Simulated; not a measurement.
AlGaN2:

```
Ga Al N
1.0
     3.14528    0.00000    0.00000
    -1.57264    2.72389    0.00000
     0.00000    0.00000    5.09689
Ga Al N
1 1 2
Direct
  0.66667 0.33333 0.49717
  0.00000 0.00000 0.99926
  0.00000 0.00000 0.62816
  0.66667 0.33333 0.11180
```

The cell comes from a database or a generator and needn't be the stable form of this composition.

Base run:

* Program: an electronic-structure code
* Functional: r2SCAN
* Potentials or basis: built-in PAW
* Cutoff: 500 eV (not typed: the program's choice for these potentials)
* k mesh: 10 × 10 × 5
* Occupations: fermi-dirac, width 0.05 eV
* Spin: no spin polarisation

Its results: band gap on the k mesh 3.37 eV, direct; pressure -0.4 GPa; largest force 0.081 eV/Å.

**Question.** After a change of settings the same cell gave: band gap on the k mesh 2.89 eV, direct; pressure -5.0 GPa; largest force 0.178 eV/Å. Which change was it?
A. functional from r2SCAN to PBE; cutoff from 500 eV (not typed: the program's choice for these potentials) to 420 eV (not typed: the program's choice for these potentials)
B. functional from r2SCAN to PBEsol; cutoff from 500 eV (not typed: the program's choice for these potentials) to 420 eV (not typed: the program's choice for these potentials)
C. functional from r2SCAN to LDA; cutoff from 500 eV (not typed: the program's choice for these potentials) to 420 eV (not typed: the program's choice for these potentials)

**Answer.** C.

r2SCAN gives the wider gap, since meta-GGAs in the generalised Kohn-Sham scheme recover part of the derivative discontinuity.

Caveats: the PAW data sets come from PBE, with cores solved anew for the run's functional, which leaves a small shift of forces and pressure.

Wall-clock times with 4 atoms in the input: PBE band structure, 6.5 s; PBEsol band structure, 6.6 s; LDA band structure, 8.6 s; r2SCAN band structure, 15 s. They ran on one thread of Intel Xeon at 2.3 GHz. Launch command: `dft run input.yaml --threads 1 --pin off --max-ram 3584MiB --backend cpu --events-out ev --progress --plain --runs-dir out`. The times give a sense of scale, and aren't a controlled comparison. The hosts were shared with other jobs. The program was a development build.
